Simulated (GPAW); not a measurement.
Runs of GPAW 26.7.0 on ZnS (Wurtzite-2H). It takes space group P6_3mc (No. 186, hexagonal). Conventional cell: a = 3.811 Å, b = 3.811 Å, c = 6.234 Å, α = 90.00°, β = 90.00°, γ = 120.00°. Zn (site symmetry 3m) is surrounded by 4 S at 2.31 to 2.40 Å. S (site symmetry 3m) is surrounded by 4 Zn at 2.31 to 2.40 Å. 

```tsv
task	level	potentials or basis	cell	eigensolver	optimizer	fmax	max steps	data set	gap on the mesh (eV)	pressure (GPa)	V0 of scaled cells (Å³/atom)	relaxed volume (Å³/atom)	B0 (GPa)	largest force (eV/Å)
relaxation of cell and atoms	BLYP	PAW data sets generated in the run's folder for this functional, pw	relaxed	davidson	BFGS	0.02 eV/Å	40	-	1.84	0.0	-	(b)	-	0.01
relaxation of cell and atoms	BLYP+D3(BJ)	PAW data sets generated in the run's folder for this functional, pw	relaxed	davidson	BFGS	0.05 eV/Å	100	-	2.25	0.2	-	19.33	-	0.01
equation of state	LDA	JTH PAW 2.0, LDA, pw	as given	-	-	-	-	S jth, Zn jth	-	-	(c)	-	89	-
relaxation of cell and atoms	OLYP	PAW data sets generated in the run's folder for this functional, pw	relaxed to -1 GPa	davidson	BFGS	0.02 eV/Å	100	-	2.28	-1.0	-	-	-	0.01
relaxation of cell and atoms	BLYP+D4	PAW data sets generated in the run's folder for this functional, pw	relaxed to 10 GPa	davidson	BFGS	0.05 eV/Å	40	-	2.68	9.9	-	-	-	0.03
relaxation of cell and atoms	rSCAN+D3(BJ)	GPAW PAW data sets (gpaw-data 1.2.1), pw	relaxed	-	FIRE	0.02 eV/Å	40	-	2.89	0.0	-	(a)	-	0.02
band structure	BEEF-vdW	GPAW PAW data sets (gpaw-data 1.2.1), pw	as given	-	-	-	-	-	2.46	-	-	-	-	0.35
equation of state	LDA	PAW data sets generated in the run's folder for this functional, pw	as given	-	-	-	-	-	-	-	18.55	-	(d)	-
```

Alike in all rows: no spin polarisation; k mesh 6 × 6 × 3; cutoff (eV) 600; smearing fermi-dirac 0.05 eV.

Problem. Fill in the values left out.

Solution. (a) 19.12; (b) 21.15; (c) 18.59; (d) 86.

Caveats: the real-space grid changes only in steps as the cell moves (some runs); the cell was scaled at fixed shape and fractional positions, which overstates the stiffness of a crystal with free parameters, most of all of layers and chains (some runs); the PAW data sets were made with another functional, which shifts forces and pressure a little (some runs); the program truncates these outside data sets (some runs).

Runs at the PBE level aren't shown here.

Wall-clock times with 4 atoms in the input: BEEF-vdW band structure, 80 s; BLYP+D3(BJ) cell relaxation, 89 s; BLYP cell relaxation, 2.6 min; LDA equation of state (2 runs), 2.7 to 3.6 min each; OLYP cell relaxation, 3.2 min; BLYP+D4 cell relaxation, 5 min; rSCAN+D3(BJ) cell relaxation, 20 min. They ran on one thread of various AMD EPYC and Intel Xeon processors. This isn't a like-for-like benchmark. The hosts were shared with other jobs.
